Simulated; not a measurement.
Strain and the gap of InP (P6_3mc)

A 4-atom cell of InP (P6_3mc) from a materials database, relaxed with r2SCAN in a plane-wave code. The symmetry is P6_3mc (No. 186, hexagonal); a = 4.170 Å, c = 6.845 Å in the conventional setting, 25.77 Å³ an atom. In is surrounded by 4 P at 2.56 Å; P is surrounded by 4 In at 2.56 Å.

The axes x, y and z are those of this cell:
```xyz
4
Lattice="4.1704 0.0000 0.0000 -2.0852 3.6116 0.0000 0.0000 0.0000 6.8447" Properties=species:S:1:pos:R:3 pbc="T T T"
In    2.0852    1.2039    3.4240
In    0.0000    2.4078    0.0017
P     2.0852    1.2039    5.9875
P     0.0000    2.4078    2.5651
```

Unstrained: The PBE gap is direct at Γ: 0.647 eV. r2SCAN gives a direct gap of 1.096 eV at Γ. The HSE06 gap is direct at Γ: 1.418 eV. Meshes: PBE 12×12×4, r2SCAN 12×12×4, HSE06 6×6×4. Strains are changes of length per length. After each strain the atoms were relaxed again with r2SCAN within the symmetry that the strain leaves, so tilts or polar shifts that break it weren't tested; points keep the names that they have in the unstrained zone. No spin polarisation and no zero-point or thermal motion.

Changes of the least gap in eV (an overlap counts as a negative gap):
```
                                                       strain  volume change (%)  space group     PBE  r2SCAN   HSE06  energy rise, r2SCAN (meV/atom)
                            isotropic -0.34 % on every length               -1.0       P6_3mc  +0.057  +0.061  +0.064                             0.5
                                     uniaxial -0.35 % along x               -0.3       Cmc2_1  +0.004  +0.004  +0.005                             0.1
epitaxial +5.36 % in the xy plane, free normal strain -2.64 %               +8.1       P6_3mc  -0.503  -0.566  -0.590                            61.6
                            isotropic -2.04 % on every length               -6.0       P6_3mc  +0.347  +0.370  +0.385                            21.7
```

Isotropic -0.34 % on every length. HSE06: the gap goes from 1.418 to 1.482 eV (+0.064 eV). Stress change with r2SCAN, compression positive: xx +0.71, yy +0.71, zz +0.72 GPa. For HSE06, dE_g/d ln V = -6.3 eV over this step.

Uniaxial -0.35 % along x, other directions held. HSE06: the gap goes from 1.418 to 1.423 eV (+0.005 eV); with r2SCAN the top three valence levels at Γ, grouped 2+1 from the top over 108 meV, become 1+1+1 over 129 meV. Stress change with r2SCAN, compression positive: xx +0.40, yy +0.18, zz +0.13 GPa.

Epitaxial +5.36 % in the xy plane, free normal strain -2.64 %. PBE: the gap goes from 0.647 to 0.144 eV (-0.503 eV); it turns from direct (Γ) to indirect ((-0.023, 0.003, 0) → Γ); least and direct gap lie within 0.04 eV, so its kind isn't settled; so small a gap is at the limit of these settings. HSE06: the gap goes from 1.418 to 0.828 eV (-0.590 eV); with r2SCAN the top three valence levels at Γ, grouped 2+1 from the top over 108 meV, become 1+2 over 201 meV. Stress change with r2SCAN, compression positive: xx -6.45, yy -6.45, zz +0.08 GPa.

Isotropic -2.04 % on every length. HSE06: the gap goes from 1.418 to 1.803 eV (+0.385 eV); with r2SCAN the top three valence levels at Γ, grouped 2+1 from the top over 108 meV, become 2+1 over 123 meV. Stress change with r2SCAN, compression positive: xx +4.78, yy +4.78, zz +4.93 GPa. For HSE06, dE_g/d ln V = -6.2 eV over this step.

Spin-orbit coupling is left out, which matters wherever the heavy atoms make up the band edges.

Coordinates of k points refer to the reciprocal vectors of the primitive cell of the runs.

The meshes of the hybrids are coarse, so their gaps aren't converged to the digits shown.

The splittings at Γ are without spin-orbit coupling, which regroups them where it is of like size or larger.

Wall time of the runs with 4 atoms in the input: PBE single point (5 runs), 1.1 to 2.5 s each; r2SCAN single point (5 runs), 2.5 to 6.3 s each; HSE06 single point (5 runs), 36 to 48 s each. They ran on 4 threads of AMD EPYC 9R45 (Zen 5). Launch command: `dft run input.yaml --threads 4 --pin off --max-ram 4608MiB --backend cpu --events-out ev --progress --plain --runs-dir out`. Each time covers all that its run computed. The hosts were shared, so the times are rough. The program was a development build.
